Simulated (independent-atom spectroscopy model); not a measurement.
**Microprobe k-ratios of Na₂AsAu**

Material: Na₂AsAu, density 5.908 g/cm³ (from a DFT-relaxed cell). Simulated microprobe data: single-scattering Monte Carlo (8000 tracks, Dirac elastic cross sections, Joy-Luo stopping), k-ratios against notional pure-element standards, absorption on the way out, no fluorescence or Coster-Kronig feeding. H to Be give no line.

Beam 15 keV at normal incidence, take-off angle 40°.

| line | mass share (%) | k-ratio | k / mass fraction | escaping fraction | mean depth (nm) |
| --- | --- | --- | --- | --- | --- |
| Na Kα | 14.5 | 0.102 | 0.71 | 0.46 | 320 |
| As Lα | 23.6 | 0.175 | 0.74 | 0.52 | 310 |
| Au Mα | 62.0 | 0.508 | 0.82 | 0.70 | 300 |

Run: 0.66 s of CPU time on 1 thread of Intel(R) Xeon(R) Processor @ 2.60GHz (shared host), peak memory 0.87 GiB. The time includes the standards where they had not yet been cached.
